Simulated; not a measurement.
Input and command of a calculation (plane waves; scalar-relativistic PAW potentials unless the input names others):

```yaml
crystal:
  lattice:
    - [3.2715442, 0.0, 0.0]
    - [0.0, 3.2715442, 0.0]
    - [0.0, 0.0, 3.2715442]
  atoms:
    - { symbol: Sc, position: [0.5, 0.5, 0.5] }
    - { symbol: Ru, position: [0.0, 0.0, 0.0] }
basis:
  ecutwfc: 420
kpoints:
  mp_grid: { grid: [14, 14, 14] }
hamiltonian:
  xc: pbe
scf:
  occupations: { method: methfessel_paxton, width: 1.0 }
  max_iter: 100
output:
  forces: true
  eigenvalues: true
  stress: true
```

```bash
dft run input.yaml --threads 1 --pin off --max-ram 1331MiB --backend cpu --events-out ev --progress --plain --runs-dir out
```

Abridged log:
```
Basis set: ecut = 420 eV, 691 PW (Γ), exchange–correlation on 48×48×48 points (8 copies of the dense FFT grid, shifted against one another)
Bands: 21, of which v1, the nominal top of the filled ones, is band 14 counted from 1 (13 counted from 0)
Symmetry: 48 space group operations
k-points: 120 of 2744
SCF iter   1: F=—  HF=-8015.454289 eV  |F-HF|=—  |Δ(HF+E_count)|=         —  Δρ=4.57e-3  dr2=1.27e-2  ethr=1.77e-3  ⟨swp⟩=4.8  Hψ=9793  notcnv=0
SCF iter   2: F=—  HF=-8015.453653 eV  |F-HF|=—  |Δ(HF+E_count)|=   6.36e-4  S|Δr|=    0.00e0  Δρ=3.08e-3  dr2=6.31e-3  ethr=4.70e-5  ⟨swp⟩=1.7  Hψ=3565  notcnv=0
SCF iter   3: F=—  HF=-8015.452993 eV  |F-HF|=—  |Δ(HF+E_count)|=   6.60e-4  S|Δr|=    0.00e0  Δρ=8.34e-4  dr2=3.71e-4  ethr=2.34e-5  ⟨swp⟩=1.0  Hψ=2523  notcnv=0
SCF iter   4: F=—  HF=-8015.452952 eV  |F-HF|=—  |Δ(HF+E_count)|=   4.10e-5  S|Δr|=    0.00e0  Δρ=1.31e-4  dr2=1.48e-6  ethr=1.38e-6  ⟨swp⟩=1.4  Hψ=2636  notcnv=0
SCF iter   5: F=—  HF=-8015.452948 eV  |F-HF|=—  |Δ(HF+E_count)|=   3.23e-6  S|Δr|=    0.00e0  Δρ=2.71e-5  dr2=3.18e-7  ethr=3.70e-10  ⟨swp⟩=5.4  Hψ=10819  notcnv=0
SCF iter   6: F=-8015.452948 eV  HF=-8015.452948 eV  |F-HF|=1.46e-10  |Δ(HF+E_count)|=   2.46e-8  S|Δr|=    0.00e0  Δρ=2.10e-6  dr2=4.12e-10  ethr=3.70e-10  ⟨swp⟩=4.1  Hψ=7444  notcnv=0
SCF 1 converged in 6 iterations: F = -8015.452948 eV  dr2 = 4.12e-10
SCF converged after 6 iterations
Stability not checked: this state was not tested for a lower state beside it, because cold or Methfessel-Paxton smearing, or corrected tetrahedra, fill the levels in a way that the test cannot read (fill_not_monotonic; see scf.lower_state_search)
Free energy (F): -8015.452948 eV
Harris-Foulkes:  -8015.452948 eV  (|F-HF|=1.46e-10)
Internal energy: -8015.531541 eV  (E = F + TS)
E sigma→0 (E₀):  -8015.472596 eV
Entropy (-TS):   0.078592 eV (39.296 meV/atom)
Fermi energy:    15.055853 eV
--- Forces (eV/Å), atoms counted from 1 ---
  atom   1  Sc     0.00000000     0.00000000     0.00000000
  atom   2  Ru     0.00000000     0.00000000     0.00000000
--- Stress (GPa, compression-positive) ---
       -7.380498       0.000000       0.000000
        0.000000      -7.380498       0.000000
        0.000000       0.000000      -7.380498
  P = ⅓ Tr σ = -7.3805 GPa (-73.805 kbar)
```

Task: Find the fault.

Result: The fault is a smearing of electronvolts (scf.occupations: {"method": "gaussian", "width": 0.1} → {"method": "methfessel_paxton", "width": 1.0}, the first being the value of the sound run). Setting it back cures it. The run converged all the same, with an energy at zero smearing 0.58 meV/atom below the reference's, pressure -7.38 GPa, largest force 0.000 eV/Å, no gap on the mesh, so convergence alone doesn't show that an input is right. A reference run from the same start on usual settings converged with pressure -7.12 GPa, largest force 0.000 eV/Å, no gap on the mesh.

Timing: of two timed runs behind this (inputs of 2 atoms), the shorter took 6.8 s of wall time and the longer 7.6 s, on one thread (processor not recorded). For example: PBE single point, 6.8 s. The program was a development build.
